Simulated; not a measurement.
## NiO2 under changes of volume

One of the cells (10.348 Å³/atom); the others are scaled copies at fixed shape and fractional positions:

```
Ni O
1.0
     2.43770   -1.40705    0.00000
     2.43770    1.40705    0.00000
    -1.60732    0.00000    4.52531
Ni O
1 2
Direct
  0.00000 0.00000 0.00000
  0.26200 0.26200 0.76900
  0.73800 0.73800 0.23100
```

```yaml
Program: an electronic-structure code
Functional: r2SCAN
Potentials_or_basis: all-electron LAPW, scalar-relativistic
Cutoff: 417 eV (chosen from the basis error)
Basis_error_allowed: 0.002 eV/atom
k_mesh: 11 × 11 × 6
Occupations: fermi-dirac, width 0.05 eV
Spin: collinear spin, ferromagnetic start
Starting_moments: "[1.0, 0.0, 0.0] μB"
```

| volume (Å³/atom) | energy over the lowest point (meV/atom) | pressure (GPa) | gap on the mesh (eV) | largest force (eV/Å) |
| --- | --- | --- | --- | --- |
| 9.727 | 0.00 | -7.9 | 1.22 | 1.607 |
| 9.934 | 12.76 | -11.8 | 1.19 | 1.830 |
| 10.141 | ? | ? | ? | ? |
| 10.348 | 52.09 | -18.4 | 1.14 | 2.221 |
| 10.555 | 77.59 | -21.1 | 1.12 | 2.392 |
| 10.762 | 106.38 | -23.4 | 1.10 | 2.547 |
| 10.969 | 138.05 | -25.5 | 1.08 | 2.689 |

Q: What does the run at 10.141 Å³/atom give?

A: Energy over the lowest point 30.31 meV/atom; pressure -15.3 GPa; gap on the mesh 1.17 eV; largest force 2.035 eV/Å.

Worked out: A Birch-Murnaghan fit of order 3 (a polynomial in V^(-2/3)) to the other rows has no minimum within the range. It gives 30.31 meV/atom at 10.141 Å³/atom, against the run's 30.31, and -dE/dV = -15.3 GPa, against -15.3. A straight line through the other rows of the gap, of slope -1.16 eV per unit of ln V, gives 1.17 eV, against the run's 1.17.

Energies are extrapolated to zero smearing.

Caveats: an odd mesh through Γ misses points on the zone boundary, where band edges often lie; forces of over 1 eV/Å show positions far from the minimum, so gaps and moduli don't describe the material at rest; the starting moments weren't kept.

Run times: 7 timed runs behind this (r2SCAN single point; inputs of 3 atoms) took 84 s to 1.7 min of wall time each (median 86 s), on 4 threads of Intel Xeon at 2.7 GHz. Launch command: `dft run input.yaml --threads 4 --pin off --max-ram 12288MiB --backend cpu --events-out ev --progress --plain --runs-dir out`. The hosts were shared, so the times are rough. The program was a development build.
